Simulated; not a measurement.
**CrSBr: the effect of fixed moment**

The system is CrSBr.

```
Br Cr S
1.0
     3.54046    0.00000    0.00000
     0.00000    4.75547    0.00000
     0.00000    0.00000    8.39404
Br Cr S
2 2 2
Direct
  0.50000 0.50000 0.33404
  0.00000 0.00000 0.66596
  0.00000 0.50000 0.12126
  0.50000 0.00000 0.87874
  0.00000 0.00000 0.07050
  0.50000 0.50000 0.92950
```

The cell is a database's computed one.

Alike in all runs:

```yaml
Program: an electronic-structure code
Task: single point
Functional: PBE
Potentials_or_basis: built-in PAW
Cutoff: "420 eV (not typed: the program's choice for these potentials)"
k_mesh: 6 × 5 × 3
Occupations: fermi-dirac, width 0.05 eV
```

Question: One run gave: energy over the lowest run 651.4 meV/atom; pressure 6.1 GPa; largest force 0.89 eV/Å. Which fixed moment did it use?
A. 4.5
B. 7.5
C. 9
D. 0
E. 3

Answer: C.

| fixed moment | spin | starting moments | energy over the lowest run (meV/atom) | pressure (GPa) | largest force (eV/Å) |
| --- | --- | --- | --- | --- | --- |
| 0 | collinear spin, program default start | - | 486.1 | -4.7 | 0.41 |
| 1.5 | collinear spin, ferromagnetic start | [0.0, 0.0, 0.75, 0.75, 0.0, 0.0] μB | 344.0 | -1.9 | 0.34 |
| 3 | collinear spin, ferromagnetic start | [0.0, 0.0, 1.5, 1.5, 0.0, 0.0] μB | 292.1 | -1.9 | 0.30 |
| 4.5 | collinear spin, ferromagnetic start | [0.0, 0.0, 2.25, 2.25, 0.0, 0.0] μB | 176.5 | -1.9 | 0.18 |
| 6 | collinear spin, ferromagnetic start | [0.0, 0.0, 3.0, 3.0, 0.0, 0.0] μB | 0.0 | 0.2 | 0.14 |
| 7.5 | collinear spin, ferromagnetic start | [0.0, 0.0, 3.75, 3.75, 0.0, 0.0] μB | 259.0 | 3.0 | 0.32 |
| 9 | collinear spin, ferromagnetic start | [0.0, 0.0, 4.5, 4.5, 0.0, 0.0] μB | 651.4 | 6.1 | 0.89 |
| 12 | collinear spin, ferromagnetic start | [0.0, 0.0, 6.0, 6.0, 0.0, 0.0] μB | 1645.1 | 13.4 | 1.64 |

Caveats: the total moment is fixed, so each spin has its own Fermi level; the thresholds are loose for stress; forces of over 1 eV/Å show positions far from the minimum, so gaps and moduli don't describe the material at rest (some runs).

Run times: 8 timed runs behind this (PBE single point; inputs of 6 atoms) needed 7.4 to 22 s of wall time each (median 15 s), on 2 threads of Arm Neoverse V1. Launch command: `dft run input.yaml --threads 2 --pin off --max-ram 5632MiB --backend cpu --events-out ev --progress --plain --runs-dir out`. The hosts were shared, so the times are rough. The program was a development build.
